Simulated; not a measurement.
# Formation energy of FeClO

Level of theory: DFT, PBE with spin–orbit coupling, two-component spinors; plane waves to 420 eV with PAW datasets, Γ-centred 8×8×4 mesh, 0.05 eV Gaussian smearing; PAW files: the program's generated set soft_2.

The chain of runs began from a cell as deposited in COD, expanded in volume. The relaxation kept the space group but changed the cell's proportions, one axis by 9 % at equal volume, so the results may not describe the measured structure. The database's entry of this formula in the relaxed cell's space group, Pmmn, has axes of 3.302 × 3.780 × 7.917 Å and 16.47 Å³/atom (1970), the relaxed one 3.305 × 3.785 × 8.742 Å and 18.23.

Symmetry: Pmmn, No. 59, orthorhombic system. The conventional cell has a = 3.305 Å, b = 3.785 Å, c = 8.742 Å, α = 90.00°, β = 90.00°, γ = 90.00°. Fe (site symmetry mm2) is surrounded by 4 O at 1.94 to 2.15 Å. Cl (site symmetry mm2) has 2 Fe at 2.37 Å as nearest neighbours. Around O (site symmetry mm2) lie 4 Fe at 1.94 to 2.15 Å. (Shells end 15 % past the nearest neighbour.)

The elements were computed in their standard states (gases as isolated molecules) with the same datasets, cutoff and functional. The compound's run is ferromagnetic, with site spin moments Fe 3.54; Cl 0.27; O 0.75 μB. Total energies depend on the potentials used, so only differences within one code and one set of settings carry meaning.

Energy of the relaxed cell (6 atoms, smearing extrapolated to zero): -12255.898 eV. Elements, in eV/atom: Fe -4480.684, Cl -1079.454, O -564.970.

**Question.** What is the formation energy?

**Answer.** [-12255.898 − (2 × -4480.684 + 2 × -1079.454 + 2 × -564.970)] / 6 = -0.95 eV/atom, or -91 kJ per mole of atoms.

The value is for 0 K, without zero-point energy and without any correction for the binding of gas molecules. Uncorrected semilocal values for oxides, chalcogenides and halides often miss by tenths of an eV an atom. A negative value shows stability against the elements alone, not against other compounds or structures.

Site moments are of spin, integrated over Gaussian weights of 0.5 Å, which gives about a tenth less on f atoms than spheres do. The structure is built of weakly bound layers, and this functional has no dispersion term, so their spacing and all that hangs on it (volume, the soft elastic constants, low modes, dielectric constants) are poorly given. Only parallel moments were tried, so the real magnetic order may be another.

The run behind this (6 atoms in its input, 3 SCF iterations) took 4.9 min of wall time on 4 threads of Arm Neoverse V2, with a peak memory of 2.6 GiB. Launch command: `dft run input.yaml --threads 4 --pin off --max-ram 7168MiB --backend cpu --events-out ev --progress --plain --runs-dir out`. The host was shared with other jobs. The program was a development build.
